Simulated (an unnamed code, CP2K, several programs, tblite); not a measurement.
Energy against volume for MgCdTe2 (P-4m2) from a database of computed structures, at fixed shape and fractional coordinates, computed by several methods (PBE and r2SCAN, where shown, with plane waves in the unnamed code); the cell shown is that of r2SCAN. With free coordinates or axes held, a curve is too stiff, and on another method's shape its minimum isn't the method's own volume. It is tetragonal, P-4m2 (No. 115); conventional cell a = 4.613 Å, c = 6.486 Å, 34.50 Å³ an atom. Mg is surrounded by 4 Te at 2.80 Å; Cd is surrounded by 4 Te at 2.84 Å; Te is surrounded by 2 Mg at 2.80 Å and 2 Cd at 2.84 Å. (Simulation; spin polarisation is off.) Energies count from each curve's lowest point; fits are third-order Birch-Murnaghan.

```
Mg Cd Te
1.0
     4.61297    0.00000    0.00000
     0.00000    4.61297    0.00000
     0.00000    0.00000    6.48564
Mg Cd Te
1 1 2
Direct
  0.50000 0.50000 0.50000
  0.00000 0.00000 0.00000
  0.00000 0.50000 0.25570
  0.50000 0.00000 0.74430
```

light PBE (260 eV, its own mesh), on the shape of the cell shown:

| V (Å³/atom) | E (meV/atom) |
| --- | --- |
| 31.743 | 89.58 |
| 33.123 | 82.47 |
| 34.503 | 56.48 |
| 35.883 | 2.78 |
| 37.263 | 0.00 |
| 38.643 | 22.29 |

The points scatter about a smooth fit, as a low cutoff and a light mesh can make them, so no fit is quoted.

Question: GFN2-xTB (tblite), on the shape of the cell shown, as a cluster of 32 atoms at the zone centre, gives

| V (Å³/atom) | E (meV/atom) |
| --- | --- |
| 30.362 | 129.85 |
| 32.433 | 48.94 |
| 34.503 | 9.78 |
| 36.573 | 0.00 |
| 38.643 | 11.14 |

What equilibrium volume and bulk modulus follow?

Answer: V₀ = 36.39 Å³ an atom and B₀ = 29 GPa.

PBE/DZVP (CP2K), on the shape of the cell shown:
```
V (Å³/atom)  E (meV/atom)
     30.362        114.64
     32.433         32.35
     34.503          6.99
     36.573          0.00
     38.643          6.16
```
The points scatter about a smooth fit, so no fit is quoted.

Question: PBE, on the shape of its own relaxed cell, gives
```csv
V (Å³/atom),E (meV/atom)
33.215,16.01
34.275,3.93
35.335,0.00
36.395,2.97
37.455,11.80
```
What equilibrium volume and bulk modulus follow?

Answer: V₀ = 35.38 Å³ an atom and B₀ = 35 GPa.

PBE/SZV (CP2K), on the shape of the cell shown:
```tsv
V (Å³/atom)	E (meV/atom)
30.362	188.13
32.433	81.66
34.503	34.12
36.573	9.09
38.643	0.00
```
The lowest point is an end point, so the minimum isn't bracketed.

Wall time of the runs, where recorded: PBE single point in the unnamed code (11 runs, 4 atoms), 0.56 to 3.2 s each on 2 threads. They ran on Arm Neoverse V2. Each time covers all that its run computed. The hosts were shared, and the unnamed code was a development build.
